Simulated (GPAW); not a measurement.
# BP (P6_3mc) in GPAW: convergence with plane-wave cutoff (eV)

Aim: find how far plane-wave cutoff (eV) must go before the results for BP settle, at PBE. This setting moves, with any that are tied to it; all else stays.

All numbers are computed with GPAW 26.7.0; they aren't measurements. Logs are shortened: lines on timing, memory, paths and dates and some standing lists are left out, and cuts for length are marked. The log counts tension as positive stress, the text compression.

## (1) The crystal as given

The structure is hexagonal, space group P6_3mc (No. 186). Conventional cell: a = 3.188 Å, b = 3.188 Å, c = 5.290 Å, α = 90.00°, β = 90.00°, γ = 120.00°. P (site symmetry 3m) has 4 B at 1.96 to 1.98 Å as nearest neighbours. Around B (site symmetry 3m) lie 4 P at 1.96 to 1.98 Å.

Measurements of this composition are mostly on another form, of space group No. 216.

## (2) With plane-wave cutoff (eV) 300

File run.py:

```python
from ase import Atoms
from ase.dft.bandgap import bandgap
from ase.io import write
from ase.units import GPa
from gpaw import GPAW, PW

atoms = Atoms(['P', 'P', 'B', 'B'],
              cell=[[3.1883156361, 0.0, 0.0],
                    [-1.5941578181, 2.7611623362, 0.0],
                    [0.0, 0.0, 5.29007353]],
              scaled_positions=[[0.3333333333, 0.6666666667, 0.37459266],
                                [0.6666666667, 0.3333333333, 0.87459266],
                                [0.3333333333, 0.6666666667, 0.00040734],
                                [0.6666666667, 0.3333333333, 0.50040734]],
              pbc=True)

calc = GPAW(mode=PW(300),
            xc='PBE',
            kpts={'size': (6, 6, 3), 'gamma': True},
            occupations={'name': 'fermi-dirac', 'width': 0.05},
            nbands=18,
            convergence={'density': 1e-05, 'energy': 1e-05},
            maxiter=100,
            txt='gpaw.txt')
atoms.calc = calc
energy = atoms.get_potential_energy()
forces = atoms.get_forces()
stress = atoms.get_stress()
calc.write('gs.gpw')
write('result.traj', atoms)
print(f'Energy: {energy:.6f} eV')
print('Forces (eV/A):')
print(forces.round(4))
print('Stress (GPa):', (stress / GPa).round(3))
print('Fermi level:', round(calc.get_fermi_level(), 4), 'eV')
print(f'Gap: {bandgap(calc)[0]:.4f} eV, direct: {bandgap(calc, direct=True)[0]:.4f} eV')
```

Potentials or basis: GPAW PAW data sets (gpaw-data 1.2.1), pw.

Started as:

```bash
OMP_NUM_THREADS=1 python run.py
```

Wall time 4.2 s (1 thread of Arm Neoverse V2, shared host); peak memory 0.13 GiB.

Results:

- Free energy: -25.3771 eV
- Pressure: -1.5 GPa
- Band gap on the k mesh: 1.01 eV, indirect (least direct gap 2.73 eV)

## (3) With plane-wave cutoff (eV) 350

Changes to run.py since step 2:

```diff
@@ -16,3 +16,3 @@
 
-calc = GPAW(mode=PW(300),
+calc = GPAW(mode=PW(350),
             xc='PBE',
```

Potentials or basis: GPAW PAW data sets (gpaw-data 1.2.1), pw.

Started as:

```bash
OMP_NUM_THREADS=1 python run.py
```

Run time: 4.6 s. Hardware: 1 thread of Arm Neoverse V2, shared host; peak memory 0.13 GiB.

What came out:

```yaml
Free_energy: -25.5720 eV
Pressure: 0.3 GPa
Largest_force: 0.003 eV/Å
Band_gap_on_the_k_mesh: 1.02 eV, indirect (least direct gap 2.74 eV)
```

## (4) With plane-wave cutoff (eV) 400

Changes to run.py since step 3:

```diff
@@ -16,3 +16,3 @@
 
-calc = GPAW(mode=PW(350),
+calc = GPAW(mode=PW(400),
             xc='PBE',
```

Started as:

```bash
OMP_NUM_THREADS=1 python run.py
```

It took 5.1 s on 1 thread of Arm Neoverse V2, shared host; peak memory 0.13 GiB.

Results:

* Free energy: -25.6529 eV
* Pressure: 1.4 GPa
* Largest force: 0.004 eV/Å
* Band gap on the k mesh: 1.02 eV, indirect (least direct gap 2.74 eV)

## (5) With plane-wave cutoff (eV) 500

Changes to run.py since step 4:

```diff
@@ -16,3 +16,3 @@
 
-calc = GPAW(mode=PW(400),
+calc = GPAW(mode=PW(500),
             xc='PBE',
```

Started as:

```bash
OMP_NUM_THREADS=1 python run.py
```

Run time: 7.7 s. Hardware: 1 thread of Arm Neoverse V2, shared host; peak memory 0.14 GiB.

What came out:

```
Free energy            : -25.6904 eV
Pressure               : 2.1 GPa
Largest force          : 0.004 eV/Å
Band gap on the k mesh : 1.02 eV, indirect (least direct gap 2.74 eV)
```

## (6) With plane-wave cutoff (eV) 600

Changes to run.py since step 5:

```diff
@@ -16,3 +16,3 @@
 
-calc = GPAW(mode=PW(500),
+calc = GPAW(mode=PW(600),
             xc='PBE',
```

Potentials or basis: GPAW PAW data sets (gpaw-data 1.2.1), pw.

Started as:

```bash
OMP_NUM_THREADS=1 python run.py
```

It took 8 s on 1 thread of Arm Neoverse V2, shared host; peak memory 0.15 GiB.

Results (log left out):

```yaml
Free_energy: -25.6977 eV
Pressure: 2.1 GPa
Largest_force: 0.004 eV/Å
Band_gap_on_the_k_mesh: 1.02 eV, indirect (least direct gap 2.74 eV)
```

## (7) With plane-wave cutoff (eV) 700

Changes to run.py since step 6:

```diff
@@ -16,3 +16,3 @@
 
-calc = GPAW(mode=PW(600),
+calc = GPAW(mode=PW(700),
             xc='PBE',
```

Started as:

```bash
OMP_NUM_THREADS=1 python run.py
```

It took 9.6 s on 1 thread of Arm Neoverse V2, shared host; peak memory 0.16 GiB.

It converged, with:

| Item | Value |
| --- | --- |
| Free energy | -25.7069 eV |
| Pressure | 2.0 GPa |
| Largest force | 0.004 eV/Å |
| Band gap on the k mesh | 1.02 eV, indirect (least direct gap 2.74 eV) |

## (8) With plane-wave cutoff (eV) 800

Changes to run.py since step 7:

```diff
@@ -16,3 +16,3 @@
 
-calc = GPAW(mode=PW(700),
+calc = GPAW(mode=PW(800),
             xc='PBE',
```

Started as:

```bash
OMP_NUM_THREADS=1 python run.py
```

It took 13 s on 1 thread of Arm Neoverse V2, shared host; peak memory 0.16 GiB.

The run converged. Its results:

| Item | Value |
| --- | --- |
| Free energy | -25.7156 eV |
| Pressure | 2.0 GPa |
| Largest force | 0.004 eV/Å |
| Band gap on the k mesh | 1.02 eV, indirect (least direct gap 2.74 eV) |

## (9) With plane-wave cutoff (eV) 1000

Changes to run.py since step 8:

```diff
@@ -16,3 +16,3 @@
 
-calc = GPAW(mode=PW(800),
+calc = GPAW(mode=PW(1000),
             xc='PBE',
```

Potentials or basis: GPAW PAW data sets (gpaw-data 1.2.1), pw.

Started as:

```bash
OMP_NUM_THREADS=1 python run.py
```

Run time: 16 s. Hardware: 1 thread of Arm Neoverse V2, shared host; peak memory 0.18 GiB.

Results (log left out):

| Item | Value |
| --- | --- |
| Free energy | -25.7253 eV |
| Pressure | 2.1 GPa |
| Largest force | 0.004 eV/Å |
| Band gap on the k mesh | 1.02 eV, indirect (least direct gap 2.74 eV) |

## (10) With plane-wave cutoff (eV) 1200

Changes to run.py since step 9:

```diff
@@ -16,3 +16,3 @@
 
-calc = GPAW(mode=PW(1000),
+calc = GPAW(mode=PW(1200),
             xc='PBE',
```

Potentials or basis: GPAW PAW data sets (gpaw-data 1.2.1), pw.

Started as:

```bash
OMP_NUM_THREADS=1 python run.py
```

gpaw.txt:

```text
__  _  _
 | _ |_)|_||  |
 |__||  | ||/\| - 26.7.0

Input parameters:
  mode=PW(ecut=1200.0),
  convergence={'density': 1e-05, 'energy': 1e-05},
  kpts=MonkhorstPack(size=(6, 6, 3), gamma=True),
  maxiter=100,
  nbands=18,
  occupations=Occupations(name='fermi-dirac', width=0.05),
  xc=XC(name='PBE')

Diagonalizing LCAO Hamiltonian
Converting LCAO to pw mode

           P

        P  B

        B

Atoms  # Å, Bohr magnetons
|   | symbol |         x |        y |        z |    initial magnetic moments |
|---|--------|-----------|----------|----------|-----------------------------|
| 0 |      P | -0.000000 | 1.840775 | 1.981623 | ( 0.0000,  0.0000,  0.0000) |
| 1 |      P |  1.594158 | 0.920387 | 4.626659 | ( 0.0000,  0.0000,  0.0000) |
| 2 |      B | -0.000000 | 1.840775 | 0.002155 | ( 0.0000,  0.0000,  0.0000) |
| 3 |      B |  1.594158 | 0.920387 | 2.647192 | ( 0.0000,  0.0000,  0.0000) |

Unit cell  # Å
| periodic |         x |        y |        z |  lengths |     angles |
|----------|-----------|----------|----------|----------|------------|
|      yes |  3.188316 | 0.000000 | 0.000000 | 3.188316 |  90.000000 |
|      yes | -1.594158 | 2.761162 | 0.000000 | 3.188316 |  90.000000 |
|      yes |  0.000000 | 0.000000 | 5.290074 | 5.290074 | 120.000000 |

Number of symmetries: 6
Symmetry operations  # r_c * U_cc + t_c -> r_c
|   | kind |            matrix            |
|---|------|------------------------------|
| 0 |  σ   |  1, 1, 0,  0,-1, 0,  0, 0, 1 |
| 1 |  E   |  1, 0, 0,  0, 1, 0,  0, 0, 1 |
| 2 |  C3  |  0, 1, 0, -1,-1, 0,  0, 0, 1 |
| 3 |  σ   |  0,-1, 0, -1, 0, 0,  0, 0, 1 |
| 4 |  σ   | -1, 0, 0,  1, 1, 0,  0, 0, 1 |
| 5 |  C3  | -1,-1, 0,  1, 0, 0,  0, 0, 1 |

BZ-sampling:
  Number of BZ points: 108
  Number of IBZ points: 17

  Monkhorst-Pack size: [6, 6, 3]
  Monkhorst-Pack shift: [0.08333333333333333, 0.08333333333333333, 0.0]

K-points  # in reciprocal-cell coordinates
|     |                                coordinates |     weight |
|-----|--------------------------------------------|------------|
|   0 | (  0.00000000,   0.00000000,   0.00000000) | 0.00925926 |
|   1 | (  0.00000000,   0.00000000,   0.33333333) | 0.01851852 |
|   2 | (  0.16666667,   0.00000000,  -0.33333333) | 0.05555556 |
|   3 | (  0.16666667,   0.00000000,   0.00000000) | 0.05555556 |
|   4 | (  0.16666667,   0.00000000,   0.33333333) | 0.05555556 |
|   5 | (  0.33333333,  -0.16666667,   0.00000000) | 0.05555556 |
|   6 | (  0.33333333,  -0.16666667,   0.33333333) | 0.11111111 |
|   7 | (  0.33333333,   0.00000000,  -0.33333333) | 0.05555556 |
|   8 | (  0.33333333,   0.00000000,   0.00000000) | 0.05555556 |
|   9 | (  0.33333333,   0.00000000,   0.33333333) | 0.05555556 |
| ... |                                            |            |
|  16 | (  0.50000000,   0.50000000,   0.33333333) | 0.05555556 |

Plane wave coefficients: 4431
Cutoff: 1200.0 eV

Spin-components: 1 (collinear spins)
Bands:           18
Projectors:      20
Spin-degeneracy: 2
Datatype:        complex128

Parallelization:
  kpt:    1
  domain: 1
  band:   1

Density:
  Valence electrons: 16.0
  Components: 1
  Grid points: [27 27 45]
  Charge: 0.0  # |e|

Potential:
  Grid points: [27 27 45]

species:
  P:
    name:    Phosphorus
    Z:       15.0
    valence: 5
    core:    10
    charge:  0.0  # [|e|]
    compensation charges:
      type: gauss
      rc: 0.30  # [Å]
      lmax: 2
    cutoffs:
      filter: 1.69  # [Å]
      core: 1.81  # [Å]
    projectors
    | kind |    occ | energy [eV] | rcut [Å] |
    |------|--------|-------------|----------|
    |   3s |  2.000 |     -13.968 |    0.953 |
    |   3p |  3.000 |      -5.506 |    0.953 |
    |    s |        |      13.244 |    0.953 |
    |    p |        |      21.705 |    0.953 |
    |    d |        |       0.000 |    0.953 |

    Using partial waves for P as LCAO basis

  B:
    name:    Boron
    Z:       5.0
    valence: 3
    core:    2
    charge:  0.0  # [|e|]
    compensation charges:
      type: gauss
      rc: 0.20  # [Å]
      lmax: 2
    cutoffs:
      filter: 1.14  # [Å]
      core: 1.38  # [Å]
    projectors
    | kind |    occ | energy [eV] | rcut [Å] |
    |------|--------|-------------|----------|
    |   2s |  2.000 |      -9.443 |    0.635 |
    |   2p |  1.000 |      -3.606 |    0.635 |
    |    s |        |      17.768 |    0.635 |
    |    p |        |      23.605 |    0.635 |
    |    d |        |       0.000 |    0.635 |

    Using partial waves for B as LCAO basis

Reference energy: -19944.806452  # eV

eigensolver:
  PPCG
  Converge bands: occupied
  niter=2

density mixing:
  MSR1-Mixer
  Pratt-step length: 0.05
  Maximum mixing coefficient: 0.75
  Old densities: 10
  SVD Regularization: 0.005
  Good broyden scale: 1.0
  Trust region scale: 1.0
  Backstep threshold: 4.0
  History deletion threshold: 6.0
  Fourier metric: weight=20.0, sigma=0.015

occupation numbers:
  Fermi-Dirac:
    width: 0.0500  # eV

poisson solver:
  ecut: 9600.0  # eV

xc functional:
  name: PBE with 2 nearest neighbor stencil

convergence criteria:
- Maximum integral of absolute [dens]ity change: 1e-05 electrons / valence electron
- Maximum [total energy] change in last 3 cyles: 1e-05 eV / valence electron
- Maximum integral of absolute [eigenst]ate change: 4e-08 eV^2 / valence electron
maximum number of iterations: 100

SCF iterations
|iter     | |      energy | eigst |  dens |
|---------|-|-------------|-------|-------|
|iter:   1| |  -26.977932 | +0.14 |       |
|iter:   2| |  -26.753217 | -1.96 | -0.70 |
|iter:   3| |  -25.740548 | -1.28 | -0.74 |
|iter:   4| |  -25.727765 | -2.86 | -1.43 |
|iter:   5| |  -25.727937 | -3.87 | -1.93 |
|iter:   6| |  -25.728013 | -5.24 | -2.60 |
|iter:   7| |  -25.728014c| -6.56 | -3.61 |
|iter:   8| |  -25.728013c| -7.24 | -3.86 |
|iter:   9| |  -25.728013c| -8.34c| -4.29 |
|iter:  10| |  -25.728013c| -9.20c| -5.47c|

Converged in 10 steps
Energy contributions relative to reference atoms: (reference = -19944.806452)

Energy contributions:
  Kinetic:          27.487540
  Coulomb:         -23.819184
  Zero:             -0.047211
  External:          0.000000
  Xc:              -29.349158
  Entropy:          -0.000002
  Spinorbit:         0.000000
  ----------------------------
  Free energy:     -25.728014
  Extrapolated:    -25.728013

dipole moment: (0.000001, 0.000002, -3.998850)  # |e|*Ang

Fermi level: 9.074
Eigenvalues  # (at kpt = [0.000, 0.000, 0.000])
| band index |      eig [eV] | occ [0-2] |
|------------|---------------|-----------|
|          0 |        -7.251 |     2.000 |
|          1 |        -4.010 |     2.000 |
|          2 |        -0.820 |     2.000 |
|          3 |         6.443 |     2.000 |
|          4 |         6.443 |     2.000 |
|          5 |         8.124 |     2.000 |
|          6 |         8.564 |     2.000 |
|          7 |         8.564 |     2.000 |
|          8 |        11.306 |     0.000 |
|          9 |        11.306 |     0.000 |
|         10 |        11.760 |     0.000 |
|         11 |        11.775 |     0.000 |
|         12 |        14.322 |     0.000 |
|         13 |        14.322 |     0.000 |
|         14 |        16.353 |     0.000 |
|         15 |        17.807 |     0.000 |
|        ... |               |           |
|         17 |        18.967 |     0.000 |

Gap: 1.024 eV
Transition (v -> c):
  (s=0, k=0, n=7, [0.00, 0.00, 0.00]) -> (s=0, k=10, n=8, [0.33, 0.33, 0.00])
Direct/indirect transitions are different
Direct gap: 2.742 eV
Transition at: (s=0, k=0, n=7, [0.00, 0.00, 0.00])

Forces  # eV/Ang
|        x |        y |        z |
|----------|----------|----------|
|  0.00000 | -0.00000 |  0.00405 |  # P    0
| -0.00000 | -0.00000 |  0.00408 |  # P    1
|  0.00000 |  0.00000 | -0.00406 |  # B    2
| -0.00000 |  0.00000 | -0.00408 |  # B    3

Stress tensor  # eV/Ang^3
|         x |         y |         z |
|-----------|-----------|-----------|
| -0.014411 | -0.000000 |  0.000000 |
| -0.000000 | -0.014411 |  0.000000 |
|  0.000000 |  0.000000 | -0.011307 |

# Writing to gs.gpw (mode='')
```

stdout:

```text
Energy: -25.728013 eV
Forces (eV/A):
[[ 0.     -0.      0.0041]
 [-0.     -0.      0.0041]
 [ 0.      0.     -0.0041]
 [-0.      0.     -0.0041]]
Stress (GPa): [-2.309 -2.309 -1.812  0.     0.    -0.   ]
Fermi level: 9.0744 eV
Gap: 1.0237 eV, direct: 2.7421 eV
```

Run time: 23 s. Hardware: 1 thread of Arm Neoverse V2, shared host; peak memory 0.21 GiB.

Results:

| Quantity | Value |
| --- | --- |
| Free energy | -25.7280 eV |
| Pressure | 2.1 GPa |
| Largest force | 0.004 eV/Å |
| Band gap on the k mesh | 1.02 eV, indirect (least direct gap 2.74 eV) |

## (11) The series at a glance

```csv
plane-wave cutoff (eV),"energy less the tightest run, at zero smearing (meV/atom)",pressure (GPa),gap on the mesh (eV),SCF cycles,CPU time (s),peak memory (GiB)
300,87.72,-1.50,1.007,10,4.2,0.13
350,39.00,0.27,1.019,10,4.6,0.13
400,18.79,1.36,1.022,10,5.1,0.13
500,9.41,2.07,1.024,10,7.7,0.14
600,7.58,2.08,1.024,10,8,0.15
700,5.28,2.03,1.024,10,9.6,0.16
800,3.11,2.04,1.024,10,13,0.16
1000,0.67,2.10,1.024,10,16,0.18
1200,0.00,2.14,1.024,10,23,0.21
```

Against the tightest run, the energy stays within 1 meV/atom from 1000 on; the pressure stays within 0.1 GPa from 1000 on; the gap on the mesh stays within 0.01 eV from 350 on. The tightest run that finished is the yardstick and may itself not be fully converged.

Caveats: an odd mesh through Γ misses points on the zone boundary, where band edges often lie.
